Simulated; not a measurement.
## DyAs and HoAs in the rock salt type

Theory: DFT PBE, scalar-relativistic, plane waves, PAW, and for the lanthanide a 4f-in-core norm-conserving potential. The cells use cutoffs of 630 to 690 eV and Γ-centred k meshes spaced about 0.3 Å⁻¹ or finer (0.25 for metals, 2π included). No spin polarisation.

Energies over the elements count from the elements' standard structures at the same level, with no fitted energy shifts.

DyAs in the rock salt type (Fm-3m (No. 225); COD) has a = 5.815 Å, 24.58 Å³/atom, shortest distance 2.91 Å (Dy–As), formation energy -1.55 eV/atom, no gap on its mesh:

```yaml
crystal:
  lattice:
    - [0.00000, 2.90741, 2.90741]
    - [2.90741, 0.00000, 2.90741]
    - [2.90741, 2.90741, 0.00000]
  atoms:
    - { symbol: Dy, position: [0.50000, 0.50000, 0.50000] }
    - { symbol: As, position: [0.00000, 0.00000, 0.00000] }
```

Question: The element Ho takes the place of Dy, and the cell is relaxed in the same type. What changes?

Answer: HoAs (COD) has a = 5.787 Å, 24.23 Å³/atom, shortest distance 2.89 Å (Ho–As), formation energy -1.55 eV/atom, no gap on its mesh. The volume per atom changes by -1.4 % and the formation energy by +0.00 eV/atom (from unrounded values). The covalent radius goes from 1.92 Å (Dy) to 1.92 Å (Ho), a change of +0.00 Å, and the nearest contact of that site goes from 2.91 Å (Dy–As) to 2.89 Å (Ho–As); the electronegativity goes from 1.22 to 1.23.

```cif
data_structure
_symmetry_space_group_name_H-M 'Fm-3m'
_symmetry_Int_Tables_number 225
_cell_length_a 5.7875
_cell_length_b 5.7875
_cell_length_c 5.7875
_cell_angle_alpha 90.000
_cell_angle_beta 90.000
_cell_angle_gamma 90.000
_cell_volume 193.85
loop_
_atom_site_label
_atom_site_type_symbol
_atom_site_symmetry_multiplicity
_atom_site_Wyckoff_symbol
_atom_site_fract_x
_atom_site_fract_y
_atom_site_fract_z
_atom_site_occupancy
Ho1 Ho 4 b 0.50000 0.00000 0.00000 1
As1 As 4 a 0.00000 0.00000 0.00000 1
```

The reference form of As is held partly by dispersion forces, which this level lacks. A negative formation energy doesn't yet make a cell stable against other compositions. Some candidate types were left out of the draw beforehand, so a known form may be missing.

The lanthanide is trivalent by construction, without f bands, f moments or other valences. The reference runs of the other elements, and any phases without the lanthanide, used 420 eV, which shifts energies against them by under 10 meV/atom. The lanthanide's reference is the lowest of its hcp, dhcp and fcc cells.
